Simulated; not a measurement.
# MnAlGe: the effect of functional

The system is MnAlGe.

```
Ge Mn Al
1.0
     3.91400    0.00000    0.00000
     0.00000    3.91400    0.00000
     0.00000    0.00000    5.93300
Ge Mn Al
2 2 2
Direct
  0.00000 0.50000 0.72000
  0.50000 0.00000 0.28000
  0.50000 0.50000 0.00000
  0.00000 0.00000 0.00000
  0.00000 0.50000 0.27300
  0.50000 0.00000 0.72700
```

Alike in all runs:

```yaml
Program: an electronic-structure code
Task: band structure
Potentials_or_basis: all-electron LAPW, scalar-relativistic
Basis_error_allowed: 0.002 eV/atom
k_mesh: 7 × 7 × 5
Occupations: fermi-dirac, width 0.05 eV
Spin: collinear spin, ferromagnetic start
Starting_moments: "[0.0, 0.0, 4.0, 4.0, 0.0, 0.0] μB"
```

**Question.** One run gave: pressure -9.4 GPa; moment 3.36 μB; largest force 0.52 eV/Å. Which functional did it use?
A. LDA
B. r2SCAN
C. PBEsol

**Answer.** A.

| functional | cutoff | pressure (GPa) | moment (μB) | largest force (eV/Å) |
| --- | --- | --- | --- | --- |
| PBEsol | 259 eV | -5.5 | 3.45 | 0.76 |
| LDA | 260 eV | -9.4 | 3.36 | 0.52 |
| r2SCAN | 259 eV | -0.3 | 4.61 | 1.43 |

Caveats: forces of over 1 eV/Å show positions far from the minimum, so gaps and moduli don't describe the material at rest (some runs).

Not every run made on this cell is shown here.

Wall-clock times with 6 atoms in the input: LDA band structure, 49 s; PBEsol band structure, 51 s; r2SCAN band structure, 83 s. They ran on 4 threads of Arm Neoverse V1. This isn't a like-for-like benchmark. The hosts were shared, so the times are rough. The program was a development build.
